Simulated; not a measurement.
## MnSnO$_{3}$: single run

The input file (plane waves):

```yaml
crystal:
  lattice:
    - [0.0, -3.049773, 4.449419]
    - [2.517908, -1.720825, -4.449419]
    - [3.260389, 1.720825, 4.449419]
  atoms:
    - { symbol: Mn, position: [0.6383, 0.3617, 0.0851] }
    - { symbol: Mn, position: [0.3617, 0.6383, 0.9149] }
    - { symbol: Sn, position: [0.8488, 0.1512, 0.4536] }
    - { symbol: Sn, position: [0.1512, 0.8488, 0.5464] }
    - { symbol: O, position: [0.04, 0.557, 0.744] }
    - { symbol: O, position: [0.443, 0.227, 0.744] }
    - { symbol: O, position: [0.773, 0.96, 0.744] }
    - { symbol: O, position: [0.96, 0.443, 0.256] }
    - { symbol: O, position: [0.557, 0.773, 0.256] }
    - { symbol: O, position: [0.227, 0.04, 0.256] }
  symmetry: { tolerance: 0.0003 }
kpoints:
  mp_grid: { grid: [6, 6, 6], shift: [0, 0, 0] }
magnetization:
  spin_polarized: false
scf:
  occupations: { method: fermi_dirac }
hamiltonian:
  pseudopotentials: { kind: paw }
  xc: pbe
  dispersion: d4
basis:
  ecutwfc: 420
output:
  forces: true
  stress: true
  eigenvalues: true
  write_density: true
  write_potential: true
  elf: true
  volumetric_format: npy
```

Launch command:

```bash
dft run input.yaml --threads 1 --pin off --max-ram 2560MiB --backend cpu --events-out ev --progress --plain --runs-dir out
```

Origin of the cell: a database entry, scaled a little.

The smearing width isn't typed, so it takes its default of 0.1 eV.

Output (shortened):

```
SCF iter   1: F=—  HF=-23248.179866 eV  Δρ=3.46e-3  dr2=7.88e-3
SCF iter   2: F=—  HF=-23248.186543 eV  Δρ=6.42e-3  dr2=1.43e-2
SCF iter   3: F=—  HF=-23248.184597 eV  Δρ=3.98e-3  dr2=5.70e-3
SCF iter   4: F=—  HF=-23248.183588 eV  Δρ=1.22e-3  dr2=6.26e-4
SCF iter   5: F=—  HF=-23248.183479 eV  Δρ=2.83e-4  dr2=5.32e-5
SCF iter   6: F=—  HF=-23248.183463 eV  Δρ=4.45e-5  dr2=1.69e-6
SCF iter   7: F=-23248.183463 eV  HF=-23248.183463 eV  Δρ=7.93e-6  dr2=6.92e-8
SCF 1 converged in 7 iterations: F = -23248.183463 eV  dr2 = 6.92e-8
SCF converged after 7 iterations
Free energy (F): -23248.183463 eV
Harris-Foulkes:  -23248.183463 eV  (|F-HF|=4.82e-9)
Internal energy: -23247.759512 eV  (E = F + TS)
E sigma→0 (E₀):  -23247.971488 eV
Entropy (-TS):   -0.423952 eV (-42.395 meV/atom)
Fermi energy:    11.405369 eV
--- Per-component energies (eV) ---
  E_band       = -703.772820
  E_kinetic    = 2026.020191
  E_local      = -7844.573658  (includes V_loc(G=0)·N_el)
  E_nonlocal   = 723.411289
  E_hartree    = 3492.199393
  E_xc         = -1422.693000
  E_vxc        = -1033.112562  (∫ρ·V_xc dr)
  E_paw        = -11844.786752  (= ΣΔE_a)
  E_vpaw       = -1559.918419  (= ΣTr[D̂ρ^β])
  E_aug_tail   = 0.014264  (compensation charges beyond the density's cutoff)
  E_ewald      = -8374.616198
  E_disp       = -2.735042  (pairwise vdW)
  E_smearing   = -0.423952  (= −TS)
  Σ components = -23248.183463   (vs F -23248.183463, Δ=0.00e0)
--- Forces (eV/Å), atoms counted from 1 ---
  atom   1  Mn    -1.094123    -0.577475    -0.395820
  atom   2  Mn     1.094123     0.577475     0.395820
  atom   3  Sn     0.016001     0.008445     0.005789
  atom   4  Sn    -0.016001    -0.008445    -0.005789
  atom   5  O      0.477785     0.091938     1.514201
  atom   6  O      1.462938    -0.421114    -0.460446
  atom   7  O      0.345494     1.535835    -0.226673
  atom   8  O     -0.477785    -0.091938    -1.514201
  atom   9  O     -1.462938     0.421114     0.460446
  atom  10  O     -0.345494    -1.535835     0.226673
  max |Σ_I F_I| component: 2.22e-16 eV/Å
--- Stress (GPa, compression-positive) ---
      -11.354273      -0.728108      -0.499068
       -0.728108     -10.359045      -0.263406
       -0.499067      -0.263408     -10.155299
  P = ⅓ Tr σ = -10.6229 GPa (-106.229 kbar)
```

Caveats: no spin polarisation, so a magnetic state may lie lower.

The run took 16 s on 1 thread of Intel(R) Xeon(R) Platinum 8375C CPU @ 2.90GHz (Ice Lake), on a shared host, peak memory 0.58 GiB, from the program's own first density.
